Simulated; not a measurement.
What moves the field gradients of Si3N4?

Cell of run 1: a structure deposited in the COD.

```yaml
crystal:
  lattice:
    - [7.76600, 0.00000, 0.00000]
    - [-3.88300, 6.72555, 0.00000]
    - [0.00000, 0.00000, 5.62970]
  atoms:
    - { symbol: Si, position: [0.07810, 0.50710, 0.67640] }
    - { symbol: Si, position: [0.49290, 0.57100, 0.67640] }
    - { symbol: Si, position: [0.42900, 0.92190, 0.67640] }
    - { symbol: Si, position: [0.50710, 0.07810, 0.17640] }
    - { symbol: Si, position: [0.57100, 0.49290, 0.17640] }
    - { symbol: Si, position: [0.92190, 0.42900, 0.17640] }
    - { symbol: Si, position: [0.25300, 0.16790, 0.46000] }
    - { symbol: Si, position: [0.83210, 0.08510, 0.46000] }
    - { symbol: Si, position: [0.91490, 0.74700, 0.46000] }
    - { symbol: Si, position: [0.16790, 0.25300, 0.96000] }
    - { symbol: Si, position: [0.08510, 0.83210, 0.96000] }
    - { symbol: Si, position: [0.74700, 0.91490, 0.96000] }
    - { symbol: N, position: [0.00000, 0.00000, 0.50000] }
    - { symbol: N, position: [0.00000, 0.00000, 0.00000] }
    - { symbol: N, position: [0.33333, 0.66667, 0.63000] }
    - { symbol: N, position: [0.66667, 0.33333, 0.13000] }
    - { symbol: N, position: [0.65300, 0.61150, 0.45250] }
    - { symbol: N, position: [0.38850, 0.04150, 0.45250] }
    - { symbol: N, position: [0.95850, 0.34700, 0.45250] }
    - { symbol: N, position: [0.61150, 0.65300, 0.95250] }
    - { symbol: N, position: [0.04150, 0.38850, 0.95250] }
    - { symbol: N, position: [0.34700, 0.95850, 0.95250] }
    - { symbol: N, position: [0.31600, 0.31910, 0.72050] }
    - { symbol: N, position: [0.68090, 0.99690, 0.72050] }
    - { symbol: N, position: [0.00310, 0.68400, 0.72050] }
    - { symbol: N, position: [0.31910, 0.31600, 0.22050] }
    - { symbol: N, position: [0.99690, 0.68090, 0.22050] }
    - { symbol: N, position: [0.68400, 0.00310, 0.22050] }
```

Sites (sets of like atoms) are named by element and the number of their first atom in this list.

Relaxed positions (PBE, cell held):

```
CELL_PARAMETERS angstrom
7.76600 0.00000 0.00000
-3.88300 6.72555 0.00000
0.00000 0.00000 5.62970
ATOMIC_POSITIONS crystal
Si 0.08235 0.51185 0.67887
Si 0.48815 0.57051 0.67887
Si 0.42949 0.91765 0.67887
Si 0.51185 0.08235 0.17887
Si 0.57051 0.48815 0.17887
Si 0.91765 0.42949 0.17887
Si 0.25361 0.16774 0.47187
Si 0.83226 0.08587 0.47187
Si 0.91413 0.74639 0.47187
Si 0.16774 0.25361 0.97187
Si 0.08587 0.83226 0.97187
Si 0.74639 0.91413 0.97187
N 0.00000 0.00000 0.47308
N 0.00000 0.00000 0.97308
N 0.33333 0.66667 0.62083
N 0.66667 0.33333 0.12083
N 0.65592 0.61006 0.45191
N 0.38994 0.04586 0.45191
N 0.95414 0.34408 0.45191
N 0.61006 0.65592 0.95191
N 0.04586 0.38994 0.95191
N 0.34408 0.95414 0.95191
N 0.31615 0.31867 0.71878
N 0.68133 0.99748 0.71878
N 0.00252 0.68385 0.71878
N 0.31867 0.31615 0.21878
N 0.99748 0.68133 0.21878
N 0.68385 0.00252 0.21878
```

All runs are DFT with the program (plane waves and PAW, scalar-relativistic unless spin–orbit coupling is named, Γ-centred meshes, Fermi–Dirac smearing where given) in this cell.

Run 1: PBE, atoms as given; 420 eV, 4×4×5 k-points, smearing 0.02 eV.
Run 2: PBE, atoms relaxed; 420 eV, 4×4×5 k-points, smearing 0.02 eV.
Run 3: r2SCAN, at the relaxed atoms; 500 eV, 4×4×5 k-points, smearing 0.02 eV.
Run 4: PBE, gradients read without the response of the cores, at the relaxed atoms; 420 eV, 4×4×5 k-points, smearing 0.02 eV.

```json
{"run": "1", "Si1 V_zz (η)": "-2.66 (0.81)", "Si7 V_zz (η)": "-2.49 (0.54)", "N13 V_zz (η)": "-5.15 (0.00)", "N15 V_zz (η)": "-4.16 (0.00)", "N17 V_zz (η)": "-4.46 (0.14)"}
{"run": "2", "Si1 V_zz (η)": "1.54 (1.00)", "Si7 V_zz (η)": "0.86 (0.73)", "N13 V_zz (η)": "-5.53 (0.00)", "N15 V_zz (η)": "-3.83 (0.00)", "N17 V_zz (η)": "-4.58 (0.12)"}
{"run": "3", "Si1 V_zz (η)": "?", "Si7 V_zz (η)": "?", "N13 V_zz (η)": "?", "N15 V_zz (η)": "?", "N17 V_zz (η)": "?"}
{"run": "4", "Si1 V_zz (η)": "-1.37 (0.95)", "Si7 V_zz (η)": "0.80 (0.73)", "N13 V_zz (η)": "-5.75 (0.00)", "N15 V_zz (η)": "-3.99 (0.00)", "N17 V_zz (η)": "-4.77 (0.13)"}
```

V_zz in 10²¹ V/m²; 5 of the 6 sets of like atoms are followed.

**Question.** Estimate the row of run 3.

**Answer.** Si1: 1.57 (0.99); Si7: 0.87 (0.76); N13: -5.64 (0.00); N15: -3.77 (0.00); N17: -4.55 (0.13). It lies nearest to run 2, from whose tensors on these sites it differs by 0.11 at most (largest principal value of the difference, on N13). Taken one at a time, the positions of the atoms (as given or relaxed) move the tensors on these sites by up to 3.13 (largest principal value of the change, on Si7), the response of the cores by 0.22 (N13), the functional (r2SCAN with its higher cutoff) by 0.11 (N13). On some sites the largest principal value moves to another axis from run to run, and the sign of V_zz can flip with it.

In run 1 the atoms aren't at the calculated equilibrium (largest force 2.2 eV/Å).

Timing: 4 timed runs behind this (inputs of 28 atoms) needed 67 s to 3.2 min of wall time each, on one thread of Arm Neoverse V1. Launch command: `dft run input.yaml --threads 1 --pin off --max-ram 2560MiB --backend cpu --events-out ev --progress --plain --runs-dir out`. The hosts were shared with other jobs. The program was a development build.
